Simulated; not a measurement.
In2Au:

```xyz
3
Lattice="0.0000 3.2510 3.2510 3.2510 0.0000 3.2510 3.2510 3.2510 0.0000" Properties=species:S:1:pos:R:3 pbc="T T T"
Au    0.0000    0.0000    0.0000
In    4.8765    4.8765    4.8765
In    1.6255    1.6255    1.6255
```

* Program: an electronic-structure code
* Task: relaxation of cell and atoms
* Functional: PBE
* Potentials or basis: built-in PAW
* Cutoff: 420 eV (not typed: the program's choice for these potentials)
* k mesh: 7 × 7 × 7
* Occupations: fermi-dirac, width 0.05 eV
* Spin: no spin polarisation

At the start: volume 22.91 Å³/atom.

Problem. Where does the relaxation end?

Solution. It ends after 5 steps and the volume is 25.14 Å³/atom (+9.7 %); space group Fm-3m (No. 225, to 0.05 Å).

Step by step:
| step | energy change (eV) | largest force (eV/Å) | volume (Å³) |
| --- | --- | --- | --- |
| 1 | 0.0000 | 0.0000 | 68.72 |
| 2 | -0.0860 | 0.0000 | 79.22 |
| 3 | -0.1156 | 0.0000 | 75.96 |
| 4 | -0.1163 | 0.0000 | 75.42 |
| 5 | -0.1183 | 0.0000 | 75.42 |

Final structure:
```
Au In
1.0
     0.00000    3.35336    3.35336
     3.35336    0.00000    3.35336
     3.35336    3.35336    0.00000
Au In
1 2
Direct
  0.00000 0.00000 0.00000
  0.75000 0.75000 0.75000
  0.25000 0.25000 0.25000
```

Caveat: the plane-wave basis is chosen anew once the cell has moved, so the energies of steps on either side of that aren't comparable.

Time and hardware: the PBE cell relaxation behind this (3 atoms in its input) needed 6.9 s (wall time) on 2 threads of Arm Neoverse V1, with a peak memory of 0.37 GiB. Launch command: `dft run input.yaml --threads 2 --pin off --max-ram 5632MiB --backend cpu --events-out ev --progress --plain --runs-dir out`. The host was shared, and the program was a development build.
